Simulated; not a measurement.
# CaZn2P2: the cell at several levels of theory

An exercise on one series of results from a longer session: the logs are not shown, and one member is left open.

Program: an electronic-structure code. PAW datasets, plane waves, zero pressure. Computed at 0 K without zero-point motion; spin polarisation is off.

**The system as given**

The symmetry is P-3m1 (No. 164, trigonal); conventional cell a = 4.038 Å, c = 6.836 Å, 19.31 Å³ an atom. Near Ca stand 6 P at 2.93 Å; near Zn stand 4 P at 2.44–2.54 Å; near P stand 4 Zn at 2.44–2.54 Å and 3 Ca at 2.93 Å.

Structure file:

```cif
data_structure
_symmetry_space_group_name_H-M 'P 1'
_symmetry_Int_Tables_number 1
_cell_length_a 4.0380
_cell_length_b 4.0380
_cell_length_c 6.8360
_cell_angle_alpha 90.000
_cell_angle_beta 90.000
_cell_angle_gamma 120.000
_cell_volume 96.53
loop_
_atom_site_label
_atom_site_type_symbol
_atom_site_fract_x
_atom_site_fract_y
_atom_site_fract_z
_atom_site_occupancy
Ca1 Ca 0.00000 0.00000 0.00000 1
Zn1 Zn 0.33333 0.66667 0.63180 1
Zn2 Zn 0.66667 0.33333 0.36820 1
P1 P 0.33333 0.66667 0.26060 1
P2 P 0.66667 0.33333 0.73940 1
```

Set-up of the first run:

File input.yaml:

```yaml
crystal:
  lattice:
    - [4.038, 0.0, 0.0]
    - [-2.019, 3.4970105805, 0.0]
    - [0.0, 0.0, 6.836]
  atoms:
    - { symbol: Ca, position: [0.0, 0.0, 0.0] }
    - { symbol: Zn, position: [0.3333333333, 0.6666666667, 0.6318] }
    - { symbol: Zn, position: [0.6666666667, 0.3333333333, 0.3682] }
    - { symbol: P, position: [0.3333333333, 0.6666666667, 0.2606] }
    - { symbol: P, position: [0.6666666667, 0.3333333333, 0.7394] }
kpoints:
  mp_grid: { grid: [6, 6, 4] }
hamiltonian:
  xc: pbe
scf:
  occupations: { method: fermi_dirac, width: 0.02 }
relax:
  f_tol: 0.005
  cell: {}
```

Launch:

```
> dft run input.yaml --threads 2 --pin off --max-ram 20275MiB --backend cpu --events-out ev --progress --plain --runs-dir out
```

Steps of the session up to this table: Relaxing with PBE; r2SCAN: cell and atoms; Relaxing with PBEsol; LDA: cell and atoms.

One of the session's tables, all rows but one given; the rest of the session is left out.

It belongs to the step «The cells side by side». 

```
 level  a (Å)  c (Å)  volume (Å³/atom)
   PBE  4.042  6.836            19.347
r2SCAN  4.014  6.811            19.006
PBEsol      ?      ?                 ?
   LDA  3.941  6.639            17.861
```

Q: Estimate the row for PBEsol from the others.

As computed: a (Å): 3.984; c (Å): 6.726; volume (Å³/atom): 18.494. In the column «a (Å)» it lies between LDA (3.941) and r2SCAN (4.014).

In words: From the start to the first minimum the volume moved by +0.2 %. The volume runs from LDA (least) to PBE (most), a spread of 8.3 %, or 2.7 % in length if all axes shared it alike.

Wall time of the runs with 5 atoms in the input: PBE relaxation, 6.3 s; PBEsol relaxation, 7.8 s; LDA relaxation, 8.9 s; r2SCAN relaxation, 18 s. They ran on 2 threads of AMD EPYC 7R13 (Zen 3). The times give a sense of scale, and aren't a controlled comparison. The hosts were shared with other jobs. The program was a development build.
